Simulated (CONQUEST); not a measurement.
Write the native input for CONQUEST 1.3 that does the following.

```
Task                : single point
Functional          : PBE
Potentials or basis : PseudoDojo NC PBE, DZP, grid cutoff 120 Ha
k mesh              : 7 × 7 × 5
Occupations         : fermi-dirac, width 0.05 eV
Spin                : no spin polarisation
Solver              : diagonalisation
SCF tolerance       : 1e-06
```

Crystal: ZnSe (Stilleite).

```xyz
4
Lattice="4.0076 0.0000 0.0000 0.0000 4.0076 0.0000 0.0000 0.0000 5.6676" Properties=species:S:1:pos:R:3 pbc="T T T"
Se    2.0023    4.0012    4.2554
Se    4.0061    1.9974    1.4216
Zn    1.9996    2.0027    2.7832
Zn    4.0034    4.0065    5.6170
```

The cell isn't the ideal one: atoms moved at random, drawn with an rms of 0.05 Å.

These files were run (other wordings do the same):

Conquest_input

```
IO.Title ZnSe
IO.Coordinates coords.dat
IO.FractionalAtomicCoords T
IO.Iprint 2
IO.Iprint_init 1
General.NumberOfSpecies 2
General.PseudopotentialType hamann
AtomMove.TypeOfRun static
AtomMove.FullStress T
Grid.GridCutoff 120
DM.SolutionMethod diagon
Diag.MPMesh T
Diag.GammaCentred T
Diag.MPMeshX 7
Diag.MPMeshY 7
Diag.MPMeshZ 5
Diag.kT 0.00183747
minE.SCTolerance 1e-6
SC.MaxIters 100
IO.AtomChargeOutput T
%block ChemicalSpeciesLabel
1 78.960 Se
2 65.390 Zn
%endblock
```

coords.dat

```
    7.5732633803     0.0000000000     0.0000000000
    0.0000000000     7.5732633803     0.0000000000
    0.0000000000     0.0000000000    10.7102117839
4
  0.4996155000   0.9984055000   0.7508235000 1 T T T
  0.9996155000   0.4984055000   0.2508235000 1 T T T
  0.4989445000   0.4997225000   0.4910765000 2 T T T
  0.9989445000   0.9997225000   0.9910765000 2 T T T
```

Potentials or basis: PseudoDojo NC PBE, DZP, grid cutoff 120 Ha.

Run with:

```console
$ Conquest
```

Results of the run:

- Pressure: 4.4 GPa
- Largest force: 0.353 eV/Å
- Band gap on the k mesh: 1.43 eV
- Mulliken charges: Se -0.11; Zn +0.11 e

Caveat: Mulliken charges move with the basis; the box holds several primitive cells, so bands are folded and the points are those of the box's own zone; the basis of atomic orbitals isn't converged, which shifts pressures, moduli and gaps.

It took 30 s on 1 thread of Intel(R) Xeon(R) 6975P-C (Granite Rapids), with other jobs on the host, peak memory 0.58 GiB.
